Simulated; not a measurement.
# HfH2 (I4/mmm), stationary points along a deformation path

Theory: DFT LDA, scalar-relativistic, plane waves, PAW. Cutoff 420 eV, Γ-centred 22×22×22 k-points, Gaussian smearing of 0.15 eV. Spin–orbit coupling is left out, which can shift energies with elements as heavy as these. No spin polarisation. Energies are free energies at this smearing, counted from the undisturbed cell; pressure is positive in compression.

Zero of the scan (as given, not relaxed at this level; it stands at -8.4 GPa, and it needn't be the usual structure):

```
Hf H
1.0
    -1.73900    1.73900    2.18050
     1.73900   -1.73900    2.18050
     1.73900    1.73900   -2.18050
Hf H
1 2
Direct
  0.00000 0.00000 0.00000
  0.75000 0.25000 0.50000
  0.25000 0.75000 0.50000
```

At fixed volume and fractional coordinates, lengths along (0.000, 0.000, 1.000) are scaled against those across it; ρ is that ratio over its starting value. V = 8.792 Å³/atom. Δσ is the stress along the axis less the mean stress across it (compression positive).

| ρ | ΔE (meV/atom) | Δσ (GPa) | space group |
| --- | --- | --- | --- |
| 0.800 | 79.5 | 22.86 | I4/mmm |
| 0.850 | 37.7 | 14.97 | I4/mmm |
| 0.920 | 7.6 | 6.16 | I4/mmm |
| 0.960 | 1.1 | 2.30 | I4/mmm |
| 1.000 | 0.0 | -0.74 | I4/mmm |
| 1.050 | 3.6 | -2.93 | I4/mmm |
| 1.100 | 8.1 | -1.73 | I4/mmm |
| 1.200 | 5.1 | 2.51 | I4/mmm |
| 1.300 | 3.0 | -2.14 | I4/mmm |

Task: How does the stress give the slope of the energy, and where is the energy stationary?

Result: Along the path d ln(length) is 2/3 d ln ρ on the axis and −1/3 d ln ρ across it, so dE/d ln ρ = −(2/3) V Δσ: the energy falls with ρ where Δσ is positive. Δσ vanishes or changes sign between ρ = 0.960 and 1.000, a minimum (near 0.99 by linear interpolation); between ρ = 1.100 and 1.200, a maximum (near 1.14 by linear interpolation); between ρ = 1.200 and 1.300, a minimum (near 1.25 by linear interpolation). Pairs of stationary points between two samples would go unseen, and could change a minimum read from distant neighbours into a maximum.

Task: Integrate that slope from ρ = 1 to 1.200 by the trapezoid rule.

Result: With V/N in Å³ and 1 eV/Å³ = 160.2 GPa the slopes at ρ = 1.000, 1.050, 1.100, 1.200 are 27, 107, 63, -92 meV/atom per unit of ln ρ. The steps add 3.3 + 4.0 + (-1.2) = 6.0 meV/atom, against 5.1 from the energies; the trapezoid rule misses the curvature of the slope within each step.

In a metal these slopes depend on the k mesh and the smearing.

Run times: 9 of the runs behind this (LDA single point; inputs of 3 atoms) took 6.9 to 10 s of wall time each (median 7.7 s), on one thread (processor not recorded). The program was a development build.
